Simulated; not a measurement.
# LiAlO2: a listed cell, distorted in several ways, part 2 of 2

A set of self-consistent runs on LiAlO2 under random distortions, further strains and shifts, swapped elements, to map its energy surface near the listed cell.

DFT PBEsol, scalar-relativistic, plane waves, PAW. Earlier steps stand in the parts before.

### 5 One element swapped, cell strained: Li → Na, first probe

The change: Na takes all sites of Li, and lengths are scaled by 1.060 as a first guess of the size; strain xx, yy, zz, yz, xz, xy = +2.7, +2.7, -0.3, +0.0, +0.0, +0.0 %; atoms moved by 0.15 Å root mean square, at most 0.21 Å.

The input, input.yaml:

```yaml
crystal:
  lattice:
    - [1.5206613807, 0.8779542576, 4.9740029152]
    - [-1.5206613807, 0.8779542576, 4.9740029152]
    - [0.0, -1.755908515, 4.9740029152]
  atoms:
    - { symbol: Na, position: [0.0, 0.0, 0.0] }
    - { symbol: Al, position: [0.5, 0.5, 0.5] }
    - { symbol: O, position: [0.2235800225, 0.2235800225, 0.2235800225] }
    - { symbol: O, position: [0.7764199775, 0.7764199775, 0.7764199775] }
basis:
  ecutwfc: 420
kpoints:
  mp_grid: { grid: [9, 9, 9] }
hamiltonian:
  xc: pbesol
scf:
  occupations: { method: gaussian, width: 0.1 }
output:
  forces: true
  stress: true
  eigenvalues: true
```

Launch:

```console
$ dft run input.yaml --threads 1 --pin off --max-ram 1331MiB --backend cpu --events-out ev --progress --plain --runs-dir out
```

The log of the run (excerpt; [...] marks lines left out):

```text
Warning: RAYON_NUM_THREADS=1 ignored (pool sized by the plan → 1); use --threads N
[...]
Pseudopotentials: kind: paw
Pseudopotential: Na, paw, valence charge 9, recommended cutoff 420 eV (normal), Na.paw
Pseudopotential: Al, paw, valence charge 3, recommended cutoff 420 eV (normal), Al.paw
Pseudopotential: O, paw, valence charge 6, recommended cutoff 420 eV (normal), O.paw
Functional definition: PBEsol
[...]
Crystal: 4 atoms, lattice volume = 39.844 Å³
Basis set: ecut = 420 eV, 779 PW (Γ), FFT grids on a1−a3, a2−a3, a3, exchange–correlation on 48×48×72 points (8 copies of the dense FFT grid, shifted against one another)
Bands: 16, of which v1, the nominal top of the filled ones, is band 12 counted from 1 (11 counted from 0)
Symmetry: 12 space group operations
Space group: R-3m (ITA 166), of the structure as read, at distance tolerance 3.4e-5 Å
k-points: 85 of 729
[...]
SCF iter   6: F=-3126.798645 eV  HF=-3126.798645 eV  |F-HF|=1.34e-9  |Δ(HF+E_count)|=   2.01e-8  Δρ=2.71e-6  dr2=8.70e-10  ethr=1.17e-10  ⟨swp⟩=1.4  Hψ=4099  notcnv=0
[...]
SCF converged after 6 iterations
Free energy (F): -3126.798645 eV
[...]
E sigma→0 (E₀):  -3126.798645 eV
Fermi energy:    8.319657 eV
[...]
--- Forces (eV/Å), atoms counted from 1 ---
  atom   1  Na    -0.00000000     0.00000000     0.00000000
  atom   2  Al     0.00000000    -0.00000000    -0.00000000
  atom   3  O     -0.00000000     0.00000000     2.02762732
  atom   4  O      0.00000000    -0.00000000    -2.02762732
[...]
--- Stress (GPa, compression-positive) ---
      -11.994624       0.000000       0.000000
        0.000000     -11.994624       0.000000
        0.000000       0.000000      16.565478
  P = ⅓ Tr σ = -2.4746 GPa (-24.746 kbar)
--- Band table (eV; the first three rows and the last of 85) ---
  k-point 0: bands = ["-42.8427", "-15.0094", "-14.8577", "-14.8577", "-11.9288", "-9.2804", "2.4536", "4.5206", "4.5206", "5.6988", "5.6988", "6.0516", "10.1741", "13.6067", "16.5271", "19.9541"]
[...]
```

Wall time 5.8 s (1 thread of an x86-64 CPU, shared host); peak memory 0.36 GiB.

### 6 Substitution of an element, cell strained: Li → Na

Changes to input.yaml since step 5:

```diff
@@ -17,3 +17,3 @@
 scf:
-  occupations: { method: gaussian, width: 0.1 }
+  occupations: { method: gaussian, width: 0.02 }
 output:
```

Launch:

```console
$ dft run input.yaml --threads 1 --pin off --max-ram 1331MiB --backend cpu --events-out ev --progress --plain --runs-dir out
```

The log of the run (excerpt; [...] marks lines left out):

```text
Warning: RAYON_NUM_THREADS=1 ignored (pool sized by the plan → 1); use --threads N
[...]
[... 5 set-up lines as earlier in the session ...]
[...]
Crystal: 4 atoms, lattice volume = 39.844 Å³
Basis set: ecut = 420 eV, 779 PW (Γ), FFT grids on a1−a3, a2−a3, a3, exchange–correlation on 48×48×72 points (8 copies of the dense FFT grid, shifted against one another)
Bands: 16, of which v1, the nominal top of the filled ones, is band 12 counted from 1 (11 counted from 0)
[... 2 set-up lines as earlier in the session ...]
k-points: 85 of 729
[...]
SCF iter   6: F=-3126.798645 eV  HF=-3126.798645 eV  |F-HF|=1.28e-9  |Δ(HF+E_count)|=   1.82e-8  Δρ=2.66e-6  dr2=8.78e-10  ethr=1.17e-10  ⟨swp⟩=1.3  Hψ=4081  notcnv=0
[...]
SCF converged after 6 iterations
Free energy (F): -3126.798645 eV
[...]
E sigma→0 (E₀):  -3126.798645 eV
Fermi energy:    8.317343 eV
[...]
--- Forces (eV/Å), atoms counted from 1 ---
  atom   1  Na    -0.00000000     0.00000000     0.00000000
  atom   2  Al     0.00000000     0.00000000     0.00000000
  atom   3  O     -0.00000000     0.00000000     2.02762726
  atom   4  O      0.00000000    -0.00000000    -2.02762726
[...]
--- Stress (GPa, compression-positive) ---
      -11.994638       0.000000       0.000000
        0.000000     -11.994638       0.000000
        0.000000       0.000000      16.565472
  P = ⅓ Tr σ = -2.4746 GPa (-24.746 kbar)
--- Band table (eV; the first three rows and the last of 85) ---
  k-point 0: bands = ["-42.8427", "-15.0094", "-14.8577", "-14.8577", "-11.9288", "-9.2804", "2.4536", "4.5206", "4.5206", "5.6988", "5.6988", "6.0516", "10.1741", "13.6067", "16.5271", "19.9541"]
[...]
```

Wall time 6 s (1 thread of an x86-64 CPU, shared host); peak memory 0.36 GiB.

### 7 Changing settings: mp_grid.shift [0.5, 0.5, 0.5]

Changes to input.yaml since step 6:

```diff
@@ -13,3 +13,3 @@
 kpoints:
-  mp_grid: { grid: [9, 9, 9] }
+  mp_grid: { grid: [9, 9, 9], shift: [0.5, 0.5, 0.5] }
 hamiltonian:
@@ -20,3 +20,3 @@
   forces: true
+  eigenvalues: true
   stress: true
-  eigenvalues: true
```

Launch:

```console
$ dft run input.yaml --threads 1 --pin off --max-ram 1331MiB --backend cpu --events-out ev --progress --plain --runs-dir out
```

The log of the run (excerpt; [...] marks lines left out):

```text
Warning: RAYON_NUM_THREADS=1 ignored (pool sized by the plan → 1); use --threads N
[...]
[... 5 set-up lines as earlier in the session ...]
[...]
Crystal: 4 atoms, lattice volume = 39.844 Å³
Basis set: ecut = 420 eV, 779 PW (Γ), FFT grids on a1−a3, a2−a3, a3, exchange–correlation on 48×48×72 points (8 copies of the dense FFT grid, shifted against one another)
Bands: 16, of which v1, the nominal top of the filled ones, is band 12 counted from 1 (11 counted from 0)
[... 2 set-up lines as earlier in the session ...]
k-points: 85 of 729
[...]
SCF iter   6: F=-3126.798538 eV  HF=-3126.798538 eV  |F-HF|=1.35e-9  |Δ(HF+E_count)|=   1.94e-8  Δρ=2.72e-6  dr2=8.94e-10  ethr=1.12e-10  ⟨swp⟩=1.9  Hψ=4082  notcnv=0
[...]
SCF converged after 6 iterations
Free energy (F): -3126.798538 eV
[...]
E sigma→0 (E₀):  -3126.798538 eV
Fermi energy:    8.332524 eV
[...]
--- Forces (eV/Å), atoms counted from 1 ---
  atom   1  Na    -0.00000000     0.00000000     0.00000000
  atom   2  Al     0.00000000    -0.00000000    -0.00000000
  atom   3  O     -0.00000000     0.00000000     2.02762848
  atom   4  O      0.00000000    -0.00000000    -2.02762848
[...]
--- Stress (GPa, compression-positive) ---
      -11.995489       0.000000       0.000000
        0.000000     -11.995489       0.000000
        0.000000       0.000000      16.564291
  P = ⅓ Tr σ = -2.4756 GPa (-24.756 kbar)
--- Band table (eV; the first three rows and the last of 85) ---
  k-point 0: bands = ["-42.8427", "-15.0109", "-14.8577", "-14.8577", "-11.9227", "-9.2869", "2.4721", "4.5219", "4.5219", "5.6970", "5.6970", "6.0143", "10.2168", "13.5994", "16.4901", "19.9527"]
[...]
```

It took 6.5 s on 1 thread of an x86-64 CPU, shared host; peak memory 0.36 GiB.

| run | ending | energy change | pressure (GPa) | gap (eV) | force (eV/Å) | cycles | time |
| --- | --- | --- | --- | --- | --- | --- | --- |
| step 6 | converged | 0 | -2.5 | 3.71 | 2.03 | 6 | 6 s |
| variant | converged | 0.0 meV/atom | -2.5 | 3.77 | 2.03 | 6 | 6.5 s |

Changing the k-point mesh moves the energy by 0.0 meV/atom, and the gap on the mesh goes from 3.71 to 3.77 eV. The energy is not variational in the mesh, so the sign tells nothing. A gap read on a mesh depends on which points the mesh holds, and a coarse mesh shifts the density too.

### 8 A distortion of lower symmetry

Against the listed cell: strain xx, yy, zz, yz, xz, xy = +4.6, +4.3, +3.8, +0.6, +1.0, +0.3 %; atoms moved by 0.06 Å root mean square, at most 0.07 Å.

The input, input.yaml:

```yaml
crystal:
  lattice:
    - [1.5095369667, 0.8715069931, 4.9013629863]
    - [-1.4111499848, 0.8641049289, 4.8734306684]
    - [0.0427831153, -1.6541567759, 4.8734391415]
  atoms:
    - { symbol: Li, position: [-0.0117273221, 0.0039369492, 0.0039369492] }
    - { symbol: Al, position: [0.4905928736, 0.5116986493, 0.5116986493] }
    - { symbol: O, position: [0.2665659674, 0.2258045357, 0.2258045357] }
    - { symbol: O, position: [0.7545684811, 0.7585598659, 0.7585598659] }
basis:
  ecutwfc: 420
kpoints:
  mp_grid: { grid: [9, 9, 9] }
hamiltonian:
  xc: pbesol
scf:
  occupations: { method: gaussian, width: 0.02 }
output:
  forces: true
  stress: true
  eigenvalues: true
```

Launch:

```console
$ dft run input.yaml --threads 1 --pin off --max-ram 1331MiB --backend cpu --events-out ev --progress --plain --runs-dir out
```

The log of the run (excerpt; [...] marks lines left out):

```text
Warning: 1 symmetry operations that the atoms keep within the bar at which the run's group was sought (crystal.symmetry.tolerance 1.0e-5, or twice it) were not taken beside the 1 unitary ones that the detection took (of a slab, those that keep its plane). If the more symmetric cell is [...]
Warning: RAYON_NUM_THREADS=1 ignored (pool sized by the plan → 1); use --threads N
[...]
[... 5 set-up lines as earlier in the session ...]
[...]
Crystal: 4 atoms, lattice volume = 35.961 Å³
Basis set: ecut = 420 eV, 685 PW (Γ), FFT grids on a1−a3, a2−a3, a3, exchange–correlation on 40×40×72 points (8 copies of the dense FFT grid, shifted against one another)
Bands: 13, of which v1, the nominal top of the filled ones, is band 9 counted from 1 (8 counted from 0)
[...]
k-points: 365 of 729 (time reversal used)
[...]
SCF iter   1: F=—  HF=-1854.867872 eV  |F-HF|=—  |Δ(HF+E_count)|=         —  Δρ=1.43e-2  dr2=5.91e-2  ethr=1.77e-3  ⟨swp⟩=6.3  Hψ=28288  notcnv=0
[...]
SCF iter   6: F=-1854.850614 eV  HF=-1854.850614 eV  |F-HF|=3.37e-10  |Δ(HF+E_count)|=   2.17e-9  Δρ=3.00e-6  dr2=1.73e-9  ethr=2.47e-10  ⟨swp⟩=1.9  Hψ=14711  notcnv=0
[...]
SCF converged after 6 iterations
Free energy (F): -1854.850614 eV
[...]
E sigma→0 (E₀):  -1854.850614 eV
Fermi energy:    7.805405 eV
[...]
--- Forces (eV/Å), atoms counted from 1 ---
  atom   1  Li     0.01646311     0.00951078     0.64269642
  atom   2  Al     0.38798682     0.22399790    -2.15829069
  atom   3  O     -0.50186415    -0.28970456    -0.49421753
  atom   4  O      0.09741312     0.05619470     2.00981019
[...]
--- Stress (GPa, compression-positive) ---
      -17.423849       0.691963      -2.969417
        0.691962     -18.219870      -1.713396
       -2.969406      -1.713397     -16.760272
  P = ⅓ Tr σ = -17.4680 GPa (-174.680 kbar)
--- Band table (eV; the first three rows and the last of 365) ---
  k-point 0: bands = ["-36.8529", "-12.8050", "-10.7468", "0.5615", "3.8163", "4.0856", "5.1037", "5.4631", "5.5388", "10.0720", "12.5556", "17.9854", "18.9697"]
[...]
```

It took 30 s on 1 thread of an x86-64 CPU, shared host; peak memory 0.5 GiB.

### 9 Summary of results

What follows sums up all 2 parts.

```
step                                                case  energy (meV/atom)  pressure (GPa)  largest force (eV/Å)  gap on the mesh (eV)
   2                     a change within the space group               +0.0             4.0                  0.48                  6.68
   4                  a random distortion, cell strained               +7.2             9.3                  0.61                  6.89
   6  substitution of an element, cell strained: Li → Na                n/a            -2.5                  2.03                  3.71
   8                      a distortion of lower symmetry              +98.3           -17.5                  2.20                  4.53
```

Energies are counted from step 2, with the smearing taken to zero. Other atoms or functionals have another zero of energy (n/a). 

**Reading.** Among the distorted cells of the listed formula and level the largest force, 2.20 eV/Å, acts on Al2 in step 8. Among the distorted cells of the listed formula and level the gap runs from 4.53 eV to 6.89 eV.

These are semilocal Kohn-Sham gaps, which aren't the measured quantity. Such gaps usually fall short of the measured ones.
